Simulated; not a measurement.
Theory: DFT PBE, scalar-relativistic, plane waves, PAW, and for the lanthanide a 4f-in-core norm-conserving potential. Cutoff 690 eV, Γ-centred meshes of about 0.25 Å⁻¹ or finer for metals and 0.3 Å⁻¹ for insulators (2π included), Gaussian smearing. No spin polarisation.

These are static total energies at zero pressure.

Two relaxed structures of HoAu4:

A.

Space group I4/m (No. 87). a = 6.774 Å, b = 6.774 Å, c = 4.215 Å, α = 90.00°, β = 90.00°, γ = 90.00°
```json
{"atom": "Ho", "site": "2a", "symmetry": "4/m..", "x": "0.0000", "y": "0.0000", "z": "0.0000"}
{"atom": "Au", "site": "8h", "symmetry": "m..", "x": "0.1992", "y": "0.4008", "z": "0.0000"}
```

B.

Space group Immm (No. 71). a = 4.855 Å, b = 5.477 Å, c = 8.427 Å, α = 90.00°, β = 90.00°, γ = 90.00°
```tsv
atom	site	symmetry	x	y	z
Ho	2a	mmm	0.0000	0.0000	0.0000
Au	8l	m..	0.5000	0.7488	0.8342
```

Question: Which is lower in energy, and by how much?

Answer: A is lower, by 149 meV/atom. A has space group I4/m (No. 87), 19.3 Å³/atom and no gap on its mesh; B has space group Immm (No. 71), 22.4 Å³/atom and no gap. Counting all near atoms (those within 1.25 times the shortest distance at each site; a plus sign parts nearer from farther groups), A has Ho 12, Au 12 and B has Ho 12, Au 5+3. The denser one is the lower, and pressure would at first widen the difference. In A, Ho is surrounded by 12 Au at 3.01–3.03 Å and 2 Ho at 4.21 Å; Au is surrounded by 9 Au at 3.00–3.03 Å and 3 Ho at 3.01–3.03 Å. In B, Ho has 12 Au at 3.12–3.13 Å; around Au lie 5 Au at 2.73–2.81 Å and 3 Ho at 3.12–3.13 Å. Both come from trial cells of a structure search. A has the structure into which a cell as deposited in COD relaxes.

These runs have no spin–orbit coupling, which can matter for Au. With atoms moved at random, A came back. B had no clear such test and can be a saddle point.

The lanthanide is trivalent by construction, without f bands, f moments or other valences.

Wall-clock times, where recorded: PBE cell relaxation (4 runs, 5 atoms), 2.8 to 4 min each on one thread; PBE phonon run, 40 min on 3 threads. They ran on Arm Neoverse V1. Launch command of the longest: `dft run input.yaml --threads 3 --pin off --max-ram 8448MiB --backend cpu --events-out ev --progress --plain --runs-dir out`. This isn't a like-for-like benchmark. The hosts were shared with other jobs. The program was a development build.
